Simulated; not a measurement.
Crystal: MnPt.

```
Pt Mn
1.0
     2.83000    0.00000    0.00000
     0.00000    2.83000    0.00000
     0.00000    0.00000    3.66000
Pt Mn
1 1
Direct
  0.50000 0.50000 0.50000
  0.00000 0.00000 0.00000
```

```yaml
Program: an electronic-structure code
Task: relaxation of cell and atoms
Functional: revPBE
Dispersion: D4
Potentials_or_basis: built-in PAW
Cutoff: "420 eV (not typed: the program's choice for these potentials)"
k_mesh: 9 × 9 × 7
Occupations: fermi-dirac, width 0.05 eV
Spin: collinear spin, ferromagnetic start
Starting_moments: "[0.0, 4.0] μB"
```

At the start: volume 14.66 Å³/atom.

Problem. Where does the relaxation end?

Solution. It ends after 7 steps and the volume is 14.73 Å³/atom (+0.5 %); space group P4/mmm (No. 123, to 0.05 Å); moment 4.43 μB per cell.

Step by step:
```csv
step,energy change (eV),largest force (eV/Å),volume (Å³)
1,0.0000,0.0000,29.31
2,-0.0235,0.0000,29.21
3,-0.0297,0.0000,29.90
4,-0.0394,0.0000,29.43
5,-0.0395,0.0000,29.45
6,-0.0395,0.0000,29.46
7,-0.0396,0.0000,29.46
```

Final structure:
```
Pt Mn
1.0
     2.92984    0.00000    0.00000
     0.00000    2.92984    0.00000
     0.00000    0.00000    3.43192
Pt Mn
1 1
Direct
  0.50000 0.50000 0.50000
  0.00000 0.00000 0.00000
```

Caveat: the plane-wave basis is chosen anew once the cell has moved, so the energies of steps on either side of that aren't comparable; the PAW data sets come from PBE, with cores solved anew for the run's functional, which leaves a small shift of forces and pressure.

The revPBE+D4 cell relaxation behind this (2 atoms in its input) took 7.8 s on 2 threads of AMD EPYC 9R45 (Zen 5), with a peak memory of 0.41 GiB. Command: `dft run input.yaml --threads 2 --pin off --max-ram 5632MiB --backend cpu --events-out ev --progress --plain --runs-dir out`. The host was shared with other jobs. The program was a development build.
